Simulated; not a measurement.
How Sn2Ir stores the work of compression

Computed with an electronic-structure code, DFT PBEsol, scalar-relativistic, plane waves, PAW. Settings: 420 eV cutoff, 12×12×12 k-mesh, Gaussian smearing of 0.10 eV, no spin polarisation.

Starting point, cell and atoms relaxed:

```
Sn Ir
1.0
     0.00000    3.17375    3.17375
     3.17375    0.00000    3.17375
     3.17375    3.17375    0.00000
Sn Ir
2 1
Direct
  0.25000 0.25000 0.25000
  0.75000 0.75000 0.75000
  0.00000 0.00000 0.00000
```

Cell and atoms were relaxed at each target pressure within the start's symmetry (Fm-3m), at zero temperature; other phases can be more stable under pressure. H = E + PV with P the target; E is the free energy at the smearing used, whose derivative the pressure is, per atom and counted from zero pressure.

Spin–orbit coupling is left out, which can shift energies with elements as heavy as these.

```
P (GPa) V (Å³/atom) E − E0 (meV) H − H0 (meV)
      0       21.312           0.0           0.0
      1       21.145           0.5         132.5
      4       20.689           7.5         524.0
     12       19.723          54.4        1531.7
     25       18.582         183.5        3083.1
     50       17.064         529.3        5854.7
     90       15.511        1193.0        9906.0
```

Problem. Thermodynamics gives dH/dP = V along a relaxed path. Integrate V over P by the trapezoid rule and compare with the computed enthalpies.

Solution. With 1 eV/Å³ = 160.22 GPa, each step adds the mean volume times ΔP / 160.22:
```csv
P (GPa),∫V dP (meV),H − H0 (meV),difference (meV)
1,132.5,132.5,0.0
4,524.2,524.0,0.1
12,1533.1,1531.7,1.4
25,3087.1,3083.1,4.1
50,5868.2,5854.7,13.5
90,9934.6,9906.0,28.6
```

V(P) curves upward, so the trapezoid rule runs high; integrating a smooth curve through the same points (P as a polynomial of degree 4 in ln V) puts that excess at about 27.3 meV at 90 GPa, against the 28.6 meV found.

Problem. At 90 GPa, how much of the enthalpy change is stored energy and how much is the PV term?

Solution. E rises by 1193 meV/atom and PV is 90 × 15.511 / 160.22 = 8713 meV/atom, so PV makes 88 % of ΔH. So between rival structures at high pressure a small difference in volume can outweigh the difference in energy: 1 % of this volume is worth 87.1 meV/atom at this pressure.

Problem. What bulk modulus do the lowest pressures give?

Solution. From the pressures that the runs reached, -1.00 GPa (21.485 Å³) and 1.00 GPa (21.145 Å³), B = −ΔP/Δln V = 2.00 / 0.0160 = 125 GPa, a mean over that range.

Cost: 8 of the runs behind this (inputs of 3 atoms) needed 17 to 57 s of wall time each (median 21 s), on one thread of Arm Neoverse N1 or Arm Neoverse V2. Of these: PBEsol cell relaxation, 57 s. Launch command of the longest: `dft run input.yaml --threads 1 --pin off --max-ram 1331MiB --backend cpu --events-out ev --progress --plain --runs-dir out`. The hosts were shared, so the times are rough. The program was a development build.
